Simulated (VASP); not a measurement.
Here is a VASP 6.6.1 calculation.

The input INCAR:

```
SYSTEM = NbRh
  PREC = Accurate
  ENCUT = 520
  EDIFF = 1E-7
  ISMEAR = -1
  SIGMA = 0.05
  LREAL = .FALSE.
  LASPH = .TRUE.
  NELM = 100
  ALGO = Normal
  ISIF = 2
  LWAVE = .FALSE.
  LCHARG = .FALSE.
  LMAXMIX = 4
  METAGGA = RTPSS
  LMIXTAU = .TRUE.
```

Contents of KPOINTS:

```
Automatic mesh
0
G
  9 9 7
  0 0 0
```

The input POSCAR:

```
NbRh
1.0
    2.8420000000      0.0000000000      0.0000000000
    0.0000000000      2.8420000000      0.0000000000
    0.0000000000      0.0000000000      3.8090000000
Rh Nb
1 1
Direct
    0.5000000000      0.5000000000      0.5000000000
    0.0000000000      0.0000000000      0.0000000000
```

Contents of KPOINTS_OPT:

```
path GXMGZRAZ,XR,MA
15
line-mode
reciprocal
 0.0000000000  0.0000000000  0.0000000000  G
 0.0000000000  0.5000000000  0.0000000000  X

 0.0000000000  0.5000000000  0.0000000000  X
 0.5000000000  0.5000000000  0.0000000000  M

 0.5000000000  0.5000000000  0.0000000000  M
 0.0000000000  0.0000000000  0.0000000000  G

 0.0000000000  0.0000000000  0.0000000000  G
 0.0000000000  0.0000000000  0.5000000000  Z

 0.0000000000  0.0000000000  0.5000000000  Z
 0.0000000000  0.5000000000  0.5000000000  R

 0.0000000000  0.5000000000  0.5000000000  R
 0.5000000000  0.5000000000  0.5000000000  A

 0.5000000000  0.5000000000  0.5000000000  A
 0.0000000000  0.0000000000  0.5000000000  Z

 0.0000000000  0.5000000000  0.0000000000  X
 0.0000000000  0.5000000000  0.5000000000  R

 0.5000000000  0.5000000000  0.0000000000  M
 0.5000000000  0.5000000000  0.5000000000  A
```

Potentials or basis: VASP PAW PBE potentials, release 64 (Rh_pv, Nb_sv).

Launch:

```sh
$ cat potpaw_PBE.64/Rh_pv/POTCAR potpaw_PBE.64/Nb_sv/POTCAR > POTCAR
$ mpirun -np 1 vasp_std > vasp.out
```

**Question.** What does it give for the pressure?

**Answer.** 1.4 GPa.

**Question.** Estimate the band gap along the path.

**Answer.** None (metal or under the smearing width).

Levels at the corners of the path, in eV from the Fermi level:
| point | band 12 | band 13 | band 14 | band 15 | band 16 | band 17 |
| --- | --- | --- | --- | --- | --- | --- |
| Γ | -2.28 | -0.92 | -0.74 | 1.24 | 4.23 | 4.26 |
| X | -1.87 | -1.58 | -1.47 | -1.32 | 1.30 | 2.64 |
| X | -1.87 | -1.58 | -1.47 | -1.32 | 1.30 | 2.64 |
| M | 0.60 | 1.44 | 3.38 | 3.38 | 3.75 | 3.75 |
| M | 0.60 | 1.44 | 3.38 | 3.38 | 3.75 | 3.75 |
| Γ | -2.28 | -0.92 | -0.74 | 1.24 | 4.23 | 4.43 |
| Γ | -2.28 | -0.92 | -0.74 | 1.24 | 4.23 | 4.38 |
| Z | -1.55 | -1.55 | -1.46 | -0.57 | 1.34 | 1.98 |
| Z | -1.55 | -1.55 | -1.46 | -0.57 | 1.34 | 1.98 |
| R | -2.40 | -0.40 | 1.02 | 1.07 | 1.58 | 3.26 |
| R | -2.40 | -0.40 | 1.02 | 1.07 | 1.58 | 3.26 |
| A | -1.92 | -1.92 | -1.29 | 0.61 | 2.80 | 6.08 |
| A | -1.92 | -1.92 | -1.29 | 0.61 | 2.80 | 6.08 |
| Z | -1.55 | -1.55 | -1.46 | -0.57 | 1.34 | 1.98 |
| X | -1.87 | -1.58 | -1.47 | -1.32 | 1.30 | 2.64 |
| R | -2.40 | -0.40 | 1.02 | 1.07 | 1.58 | 3.26 |
| M | 0.60 | 1.44 | 3.38 | 3.38 | 3.75 | 3.75 |
| A | -1.92 | -1.92 | -1.29 | 0.61 | 2.80 | 6.08 |

Caveat: the PAW data sets were made with another functional, which shifts forces and pressure a little.

The revTPSS band structure behind this (2 atoms in its input) took 4.2 min (wall time) on one MPI rank of Intel Xeon Platinum 8259CL (Skylake/Cascade Lake). The host was shared, so the time is rough.
